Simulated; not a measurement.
# A strain series on BaF2 (Fm-3m): isotropic on every length

BaF2 (started from an entry of an open crystallographic database), relaxed with r2SCAN, then strained (isotropic on every length; changes of length per length, axes as in the cell below) with the atoms relaxed again within the symmetry that is left. The symmetry is Fm-3m (No. 225, cubic); conventional cell a = 6.194 Å, 19.81 Å³ an atom. Around Ba lie 8 F at 2.68 Å; around F lie 4 Ba at 2.68 Å. Calculated for a static, non-magnetic cell.

```xyz
3
Lattice="0.0000 3.0972 3.0972 3.0972 0.0000 3.0972 3.0972 3.0972 0.0000" Properties=species:S:1:pos:R:3 pbc="T T T"
Ba    0.0000    0.0000    0.0000
F     1.5486    1.5486    1.5486
F     4.6457    4.6457    4.6457
```

Gaps are the least over each mesh (PBE 8×8×8, r2SCAN 8×8×8, HSE06 6×6×6 when unstrained) and the special points, which keep their unstrained names; stress is the change from the unstrained cell, compression positive.

```csv
strain (%),"gap, PBE (eV)","gap, r2SCAN (eV)","gap, HSE06 (eV)","edges, HSE06","mean stress, r2SCAN (GPa)","energy rise, r2SCAN (meV/atom)"
0.0,6.840,7.412,8.765,Γ–K (0.61) → Γ,0.00,0.0
+3.54,6.374,6.967,8.284,Γ–K (0.58) → Γ,-4.98,37.3
+4.86,6.206,6.806,8.108,Γ–K (0.56) → Γ,-6.21,67.1
+5.01,6.187,6.788,8.088,Γ–K (0.56) → Γ,-6.34,70.9
```

The runs are scalar-relativistic, without spin-orbit coupling.

Where an edge lies off the special points, it is a point of the mesh or the k point where a search put PBE's edge or least direct gap, reused for the other functionals, whose own edges may lie a little apart.

The meshes of the hybrids are coarse, so their gaps aren't converged to the digits shown.

Wall times with 3 atoms in the input: PBE single point (4 runs), 0.65 to 1.7 s each; r2SCAN single point (4 runs), 1.5 to 3.4 s each; HSE06 single point (4 runs), 29 to 75 s each. They ran on 4 threads of various Arm Neoverse processors. Launch command: `dft run input.yaml --threads 4 --pin off --max-ram 5529MiB --backend cpu --events-out ev --progress --plain --runs-dir out`. The times give a sense of scale, and aren't a controlled comparison. The hosts were shared with other jobs. The program was a development build.
